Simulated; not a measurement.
BeTe (P6_3mc) from a database structure, relaxed with r2SCAN: the symmetry is P6_3mc (No. 186, hexagonal); conventional cell a = 3.987 Å, c = 6.581 Å, 22.65 Å³ an atom. Be has 4 Te at 2.45–2.46 Å; Te has 4 Be at 2.45–2.46 Å. One-shot G0W0@r2SCAN in a plane-wave code on a 6×6×2 mesh (contour deformation, no spin-orbit coupling), from an r2SCAN gap of 2.575 eV over the mesh points (the G0W0 gap is indirect on the mesh); the number N of bands summed and the screening cutoff rise together. Spin-unpolarised throughout; all numbers are computed.

```csv
N,cutoff (eV),1000/N,G0W0 gap (eV)
165,80,6.061,3.137
358,140,2.793,3.282
```

**Lay a straight line in 1000/N through these rows.** The slope is -0.0444 eV per unit of 1000/N and the intercept 3.406 eV.

**Predict the gap at N = 643 (210 eV).** 3.406 + (-0.0444) × 1.555 = 3.337 eV; the run gives 3.336 eV, -0.001 eV from the line.

**With that run's result added, what limit do the last two rows suggest?** Their slope is (3.336 − 3.282)/(1.555 − 2.793) = -0.0436, which meets 1/N = 0 at 3.40 eV, against 3.406 eV from the first line. The two lines nearly agree; the k mesh isn't extrapolated.

No spin-orbit coupling is included; it can move band edges with weight on the heavy atoms by tenths of an eV.

Timing: 3 timed runs behind this (inputs of 4 atoms) took 64 s to 27 min of wall time each, on 2 threads of Arm Neoverse V2. Launch command: `dft run input.yaml --threads 2 --pin off --max-ram 3686MiB --backend cpu --events-out ev --progress --plain --runs-dir out`. The hosts were shared with other jobs. The program was a development build.
